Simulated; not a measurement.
ZrAl:

```
Zr Al
1.0
     1.68934   -5.44784    0.00000
     1.68934    5.44784    0.00000
     0.00000    0.00000    4.26311
Zr Al
2 2
Direct
  0.84068 0.15932 0.25000
  0.15932 0.84068 0.75000
  0.57128 0.42872 0.25000
  0.42872 0.57128 0.75000
```

The cell comes from a database or a generator and needn't be the stable form of this composition.

* Program: an electronic-structure code
* Task: single point
* Functional: PBE
* Potentials or basis: built-in PAW
* Cutoff: 420 eV (not typed: the program's choice for these potentials)
* k mesh: 8 × 8 × 6
* Occupations: fermi-dirac, width 0.05 eV
* Spin: no spin polarisation

On this cell: pressure 0.6 GPa; largest force 0.059 eV/Å; band gap on the k mesh none (metal or under the smearing width).

The same run follows on a disturbed copy (atoms moved at random, drawn with an rms of 0.05 Å):

```
Zr Al
1.0
     1.68934   -5.44784    0.00000
     1.68934    5.44784    0.00000
     0.00000    0.00000    4.26311
Zr Al
2 2
Direct
  0.83614 0.15849 0.23707
  0.16156 0.84133 0.75322
  0.55480 0.41128 0.25316
  0.42366 0.56100 0.74643
```

What changes?

The energy (extrapolated to zero smearing) moves by +6.2 meV/atom; pressure 0.7 GPa; largest force 0.379 eV/Å; band gap on the k mesh none (metal or under the smearing width).

Forces on the atoms (eV/Å):
```
Zr  -0.060 -0.181  0.328
Zr  -0.282 -0.103 -0.084
Al   0.263  0.013 -0.161
Al   0.078  0.271 -0.083
```

Stress tensor (GPa, compression positive):
```
-0.42  0.27 -0.01
 0.27  1.40  0.56
-0.01  0.56  1.27
```

Time and hardware: of two timed runs behind this (PBE single point; inputs of 4 atoms), the shorter took 1.1 s of wall time and the longer 3.8 s, on 2 threads of AMD EPYC 9B45 (Zen 5). Launch command: `dft run input.yaml --threads 2 --pin off --max-ram 5120MiB --backend cpu --events-out ev --progress --plain --runs-dir out`. The hosts were shared, so the times are rough. The program was a development build.
